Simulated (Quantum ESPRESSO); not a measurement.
CdO (Monteponite), 2 atoms in the cell. The typed cell holds 2 atoms: a = 3.323 Å, b = 3.323 Å, c = 3.323 Å, α = 60.00°, β = 60.00°, γ = 60.00°.  The cell isn't the ideal one: atoms moved at random, drawn with an rms of 0.05 Å.

* Program: Quantum ESPRESSO 7.5
* Task: band structure
* Functional: PBE
* Dispersion: D3
* Potentials or basis: PseudoDojo 0.4.1 SR PBE standard
* Cutoff: 1388 eV
* Density cutoff: 5551 eV
* k mesh: 8 × 8 × 8
* Occupations: gaussian, width 0.136 eV
* Spin: no spin polarisation
* Mixing beta: 0.5
* Most SCF iterations: 120
* SCF threshold: 4e-10 Ry
* Diagonalization: cg

Potentials or basis: PseudoDojo 0.4.1 SR PBE standard.

Run with:

```bash
$ OMP_NUM_THREADS=1 pw.x -in pw.in > pw.out
$ OMP_NUM_THREADS=1 pw.x -in bands.in > bands.out
```

Hardware: 1 thread of Intel(R) Xeon(R) Platinum 8259CL CPU @ 2.50GHz (Skylake/Cascade Lake), on a shared host.

Q: How long does it take, and how much memory?

A: It took 22 min on 1 thread of Intel(R) Xeon(R) Platinum 8259CL CPU @ 2.50GHz (Skylake/Cascade Lake), on a shared host, peak memory 0.3 GiB. Counts: scf iterations 17, k pools 1, bands 20, k points 260, g dense 24309.
